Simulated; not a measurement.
# Sn (Fd-3m): a series of runs, part 2 of 2

### Step 6. Elastic constants, PBE

File input.yaml:

```yaml
crystal:
  lattice:
    - [0.0, 3.2333428, 3.2333428]
    - [3.2333428, 0.0, 3.2333428]
    - [3.2333428, 3.2333428, 0.0]
  atoms:
    - { symbol: Sn, position: [0.75, 0.75, 0.75] }
    - { symbol: Sn, position: [0.5, 0.5, 0.5] }
hamiltonian:
  xc: pbe
  pseudopotentials: { kind: paw }
kpoints:
  mp_grid: { grid: [5, 5, 5] }
scf:
  occupations: { method: fermi_dirac, width: 0.05 }
output:
  forces: true
  stress: true
elastic:
  mode: relaxed_ion
  stencil: two_point
```

Potentials or basis: built-in PAW.

On the command line:

```console
$ dft run input.yaml --threads 2 --pin off --max-ram 5632MiB --backend cpu --events-out ev --progress --plain --runs-dir out
```

The program printed:

```text
Warning: RAYON_NUM_THREADS=2 ignored (pool sized by the plan → 2); use --threads N
Engine: dft, x86_64-unknown-linux-gnu
Pseudopotentials: kind: paw
Pseudopotential: Sn, paw, valence charge 14, recommended cutoff 420 eV (normal), Sn.paw
Functional definition: PBE
  parameter kappa = 0.804
  parameter beta = 0.06672455060314922
  exchange = pbe_x(kappa = kappa, mu = beta*pi^2/3)
  correlation = pbe_c(beta = beta)
Crystal: 2 atoms, lattice volume = 67.606 Å³
Basis set: ecut = 420 eV, 1363 PW (Γ), exchange–correlation on 64×64×64 points (8 copies of the dense FFT grid, shifted against one another)
Bands: 18, of which v1, the nominal top of the filled ones, is band 14 counted from 1 (13 counted from 0)
Symmetry: 48 space group operations
Space group: Fd-3m (ITA 227), of the structure as read, at distance tolerance 4.1e-5 Å
k-points: 10 of 125
Non-local potential: Sn, projectors of the file, l = 0: 2, l = 1: 2, l = 2: 2, l = 3: 2
[... 148 lines left out ...]
  k-point 0: bands = ["-13.7214", "-13.7214", "-13.7214", "-13.6608", "-13.6608", "-13.3419", "-13.3419", "-13.3419", "-13.3321", "-13.3321", "-2.6977", "7.4207", "8.0646", "8.0646", "8.0646", "10.1355", "10.1355", "10.1355"]
  k-point 1: bands = ["-13.7424", "-13.7424", "-13.7123", "-13.6294", "-13.6294", "-13.3789", "-13.3789", "-13.3535", "-13.3012", "-13.3012", "-2.3118", "4.6753", "7.4836", "7.4836", "8.4907", "10.8610", "10.8610", "11.8209"]
  k-point 2: bands = ["-13.7572", "-13.7572", "-13.6967", "-13.6014", "-13.6014", "-13.4011", "-13.4011", "-13.3732", "-13.2854", "-13.2854", "-1.3383", "2.1338", "6.9187", "6.9187", "8.0573", "11.2185", "11.2185", "13.7125"]
  k-point 9: bands = ["-13.7910", "-13.7828", "-13.6275", "-13.5484", "-13.5305", "-13.5002", "-13.4539", "-13.4168", "-13.2551", "-13.2477", "-0.3748", "1.3966", "4.7625", "5.5211", "10.7988", "10.8033", "11.7103", "13.9898"]
--- Elastic constants: 2 strain directions × 2 members + reference (group order 48) ---
  dense FFT box of the reference and of every strained cell: 32×32×32
  strains applied: 11, 23; error gains: componentwise 1.00 (the most a stress slope's error grows in a printed constant), spectral 1.73 (1 for all six strains in a standard setting)
  C = ∂σ_k/∂η_j (tension-positive GPa; Voigt order 11 22 33 23 13 12):
        71.448     44.885     44.885      0.000     -0.000     -0.000
        44.885     71.448     44.885     -0.000     -0.000      0.000
        44.885     44.885     71.448     -0.000     -0.000      0.000
        -0.000      0.000      0.000      5.681      0.000     -0.000
        -0.000      0.000     -0.000     -0.000      5.681     -0.000
         0.000     -0.000     -0.000     -0.000     -0.000      5.681
  reference stress σ⁰ (GPa):     -4.028     -4.028     -4.028      0.000     -0.000     -0.000
  C* (energy form; C + prestress term) asymmetry max|C*_kj − C*_jk| = 2.132e-14 GPa — a small one proves nothing (zero by symmetry where the batch's group is 432, −43m or m−3m); a large one is finite-difference/SCF noise where every solve meets its electron count
  moduli (Voigt/Reuss/Hill, GPa): K = 53.74/53.74/53.74   G = 8.72/7.37/8.04   E = 22.99   ν = 0.429
  mechanically stable: yes (min eigenvalue of sym C = 5.68 GPa)
  strain η (Voigt 11):  stress-route row diagonal C_11 = 71.45 GPa, energy-path curvature d²(F+E_count+ΔE)/dδ²/Ω₀ = 71.40 GPa
         δ    σ_11 (GPa)             F (eV)   n_scf  n_hpsi   n_pw
    -2.000e-3      -4.1714      -12048.2777820       7    5812   1363   relax 0 steps, max|allowed force component| 1.04e-17 eV/Å
     2.000e-3      -3.8856      -12048.2845849       5    4801   1363   relax 0 steps, max|allowed force component| 0.00e0 eV/Å
  strain η (Voigt 23):  stress-route row diagonal C_44 = 5.68 GPa, energy-path curvature d²(F+E_count+ΔE)/dδ²/Ω₀ = 7.59 GPa
         δ    σ_23 (GPa)             F (eV)   n_scf  n_hpsi   n_pw
    -2.000e-3      -0.0114      -12048.2812383       3    5970   1363   relax 4 steps, max|allowed force component| 3.61e-7 eV/Å
     2.000e-3       0.0114      -12048.2812383       3    5906   1363   relax 2 steps, max|allowed force component| 3.84e-5 eV/Å
```

It took 22 s on 2 threads of Intel Xeon at 2.50GHz (Skylake/Cascade Lake), shared host; peak memory 0.38 GiB.

What came out:

| Quantity | Value |
| --- | --- |
| Free energy | -12048.2812 eV |
| Pressure | 4.0 GPa |
| Band gap on the k mesh | none (metal or under the smearing width) |
| Elastic constants C11, C12, C44 | 71, 45, 6 GPa |
| Voigt bulk modulus | 54 GPa |

Elastic tensor in Voigt notation (GPa, in the Cartesian axes of the cell as first typed):
```
71 45 45  0  0  0
45 71 45  0  0  0
45 45 71  0  0  0
 0  0  0  6  0  0
 0  0  0  0  6  0
 0  0  0  0  0  6
```

Caveat: the cell is more than 3 GPa from zero pressure, which shifts response properties; elastic constants of metals need much finer meshes, so these are rough.

### Step 7. Summary

| task | level | spin | k mesh | cutoff (eV) | points for each segment of the path | atoms under strain | gap on the mesh (eV) | pressure (GPa) |
| --- | --- | --- | --- | --- | --- | --- | --- | --- |
| band structure | BLYP | off | 7 × 7 × 7 | 420 | 14 | - | none | 6.5 |
| band structure | r2SCAN | off | 7 × 7 × 7 | 500 | 14 | - | none | 2.2 |
| band structure | r2SCAN | SOC, no magnetisation | 5 × 5 × 5 | 500 | 14 | - | none | 2.4 |
| elastic constants | PBEsol | off | 5 × 5 × 5 | 420 | - | relaxed | none | 1.8 |
| elastic constants | PBE | off | 5 × 5 × 5 | 420 | - | relaxed | none | 4.0 |

Alike in all rows: potentials or basis built-in PAW; cell as given; smearing fermi-dirac 0.05 eV.

Every run on the cell as given and a fine mesh finds a metal. The pressure there spans 1.8 GPa (PBEsol) to 6.5 GPa (BLYP); a positive pressure means that this level wants a larger cell, a negative one a smaller.

Caveats: the PAW data sets come from PBE, with cores solved anew for the run's functional, which leaves a small shift of forces and pressure (some runs); spin-orbit coupling is left out, which moves the levels of the heavy elements (some runs); elastic constants of metals need much finer meshes, so these are rough (some runs); the cell is more than 3 GPa from zero pressure, which shifts response properties (some runs).

Total energies depend on the potentials used, so only differences within one code and one set of settings carry meaning.
